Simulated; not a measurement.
**NbRu under changes of volume**

One of the cells (16.139 Å³/atom); the others are scaled copies at fixed shape and fractional positions:

```
CELL_PARAMETERS angstrom
3.18400 0.00000 0.00000
0.00000 3.18400 0.00000
0.00000 0.00000 3.18400
ATOMIC_POSITIONS crystal
Ru 0.50000 0.50000 0.50000
Nb 0.00000 0.00000 0.00000
```

| Item | Value |
| --- | --- |
| Program | unnamed code |
| Functional | r2SCAN |
| Potentials or basis | built-in PAW |
| Cutoff | 500 eV (not typed: the program's choice for these potentials) |
| k mesh | 8 × 8 × 8 |
| Occupations | fermi-dirac, width 0.05 eV |
| Spin | no spin polarisation |

| volume (Å³/atom) | energy over the lowest point (meV/atom) | pressure (GPa) |
| --- | --- | --- |
| 15.171 | 19.12 | 10.5 |
| 15.494 | 3.99 | 4.7 |
| 15.817 | 0.00 | -0.5 |
| 16.139 | ? | ? |
| 16.462 | 21.03 | -9.5 |
| 16.785 | 44.14 | -13.3 |
| 17.108 | 74.54 | -16.7 |

**Question.** What does the run at 16.139 Å³/atom give?

**Answer.** Energy over the lowest point 6.00 meV/atom; pressure -5.2 GPa.

Worked out: A Birch-Murnaghan fit of order 3 (a polynomial in V^(-2/3)) to the other rows has its minimum at 15.78 Å³/atom with B0 = V·E''(V) = 246 GPa and B' = 4.2. It gives 6.01 meV/atom at 16.139 Å³/atom, against the run's 6.00, and -dE/dV = -5.3 GPa, against -5.2.

Energies are extrapolated to zero smearing.

Caveats: the PAW data sets come from PBE, with cores solved anew for the run's functional, which leaves a small shift of forces and pressure.

Timing: 7 timed runs behind this (r2SCAN single point; inputs of 2 atoms) took 3.1 to 4.1 s of wall time each (median 3.4 s), on 2 threads of Intel Xeon at 2.5 GHz (Skylake/Cascade Lake). Launch command: `dft run input.yaml --threads 2 --pin off --max-ram 5632MiB --backend cpu --events-out ev --progress --plain --runs-dir out`. The hosts were shared, and the program was a development build.
